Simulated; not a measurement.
# GaP under changes of volume

One of the cells (21.026 Å³/atom); the others are scaled copies at fixed shape and fractional positions:

```
CELL_PARAMETERS angstrom
1.94302 1.12180 6.43081
-1.94302 1.12180 6.43081
0.00000 -2.24360 6.43081
ATOMIC_POSITIONS crystal
Ga 0.56463 0.56463 0.56463
Ga 0.43537 0.43537 0.43537
P 0.94261 0.94261 0.94261
P 0.05739 0.05739 0.05739
```

Measurements of this composition are mostly on another form, of space group No. 216.

* Program: an electronic-structure code
* Functional: r2SCAN
* Potentials or basis: all-electron LAPW, scalar-relativistic
* Cutoff: 284 eV (chosen from the basis error)
* Basis error allowed: 0.002 eV/atom
* k mesh: 8 × 8 × 8
* Occupations: fermi-dirac, width 0.05 eV
* Spin: no spin polarisation

| volume (Å³/atom) | energy over the lowest point (meV/atom) | pressure (GPa) | gap on the mesh (eV) | largest force (eV/Å) |
| --- | --- | --- | --- | --- |
| 19.764 | ? | ? | ? | ? |
| 20.185 | 0.03 | 0.9 | 1.07 | 0.167 |
| 20.605 | 0.00 | -0.8 | 1.07 | 0.109 |
| 21.026 | 4.15 | -2.3 | 1.07 | 0.067 |
| 21.446 | 12.07 | -3.7 | 1.06 | 0.042 |
| 21.867 | 23.30 | -4.9 | 1.05 | 0.039 |
| 22.287 | 37.52 | -5.9 | 1.03 | 0.082 |

What does the run at 19.764 Å³/atom give?

Energy over the lowest point 4.73 meV/atom; pressure 2.8 GPa; gap on the mesh 1.06 eV; largest force 0.231 eV/Å.

Worked out: A Birch-Murnaghan fit of order 3 (a polynomial in V^(-2/3)) to the other rows has its minimum at 20.40 Å³/atom with B0 = V·E''(V) = 82 GPa and B' = 4.5 at fixed shape and positions, which overstates the stiffness. It gives 4.77 meV/atom at 19.764 Å³/atom, against the run's 4.73, and -dE/dV = 2.8 GPa, against 2.8. A parabola through the other rows of the gap, of slope 0.538 eV per unit of ln V there, extrapolates to 1.06 eV, against the run's 1.06.

Energies are extrapolated to zero smearing.

A mesh can miss the band edges. Spin-orbit coupling on Ga is left out.

Time and hardware: 7 timed runs behind this (r2SCAN single point; inputs of 4 atoms) took 24 to 25 s of wall time each (median 24 s), on 2 threads of Arm Neoverse V2. Launch command: `dft run input.yaml --threads 2 --pin off --max-ram 6144MiB --backend cpu --events-out ev --progress --plain --runs-dir out`. The hosts were shared, so the times are rough. The program was a development build.
